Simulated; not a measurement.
**CeI4O12: do the settings matter for the field gradients?**

Cell: a COD entry, ions relaxed with PBE at fixed cell.

```cif
data_CeI4O12
_symmetry_space_group_name_H-M 'P4_2/n:1'
_symmetry_Int_Tables_number 86
_cell_length_a 9.9000
_cell_length_b 9.9000
_cell_length_c 5.3200
_cell_angle_alpha 90.000
_cell_angle_beta 90.000
_cell_angle_gamma 90.000
loop_
_atom_site_label
_atom_site_type_symbol
_atom_site_symmetry_multiplicity
_atom_site_Wyckoff_symbol
_atom_site_fract_x
_atom_site_fract_y
_atom_site_fract_z
Ce Ce 2 b 0.0000 0.0000 0.5000
I I 8 g 0.2764 0.9967 0.0344
O11 O 8 g 0.1956 0.9119 0.3032
O19 O 8 g 0.1527 0.9228 0.8079
O27 O 8 g 0.4124 0.8761 0.9893
```

One atom of each set is listed.

Reference run. Level of theory: DFT, PBE, plane waves and PAW, scalar-relativistic, 420 eV cutoff, Γ-centred 2×2×4 k-points, Fermi–Dirac smearing 0.02 eV.

Problem. The input is changed as follows: `hamiltonian.xc`: pbe → lda; `scf.occupations.width`: 0.02 → not typed; `scf.occupations.method`: fermi_dirac → tetrahedron. What happens to V_zz (10²¹ V/m²) and η?

Solution. 

```csv
site,V_zz reference,η reference,V_zz changed,η changed
Ce,-5.17,0.00,-5.34,0.00
I,-50.6,0.28,-49.3,0.29
O11,14.54,0.18,14.13,0.16
O19,13.56,0.18,13.14,0.17
O27,13.69,0.47,13.22,0.48
```

The largest change of V_zz is on I, from -50.6 to -49.3. In per cent, |V_zz| changes by +3 on Ce, -2 on I, -3 on O (all sites that start above 0.5). The gap of 1.6 eV is far wider than the smearing, so the levels stay full or empty whatever the smearing's form; with a small gap this would fail. At these positions, which the reference run relaxed to, the changed run has forces up to 0.6 eV/Å, so its atoms aren't at their own equilibrium. Its pressure is -5 GPa, against 3 GPa in the reference run. New warnings: band table not solved further, tetrahedron derivatives may miss energy slope.

On the reference run: Without spin–orbit coupling the gradients at and beside Ce and I can be off by some per cent, at some sites by more. The database positions were far from equilibrium, so the relaxed structure may not be the compound's real one.

Of two timed runs behind this (inputs of 34 atoms), the shorter took 3 min of wall time and the longer 12 min, on one thread of Arm Neoverse V2. Launch command: `dft run input.yaml --threads 1 --pin off --max-ram 3072MiB --backend cpu --events-out ev --progress --plain --runs-dir out`. The hosts were shared, so the times are rough. The program was a development build.
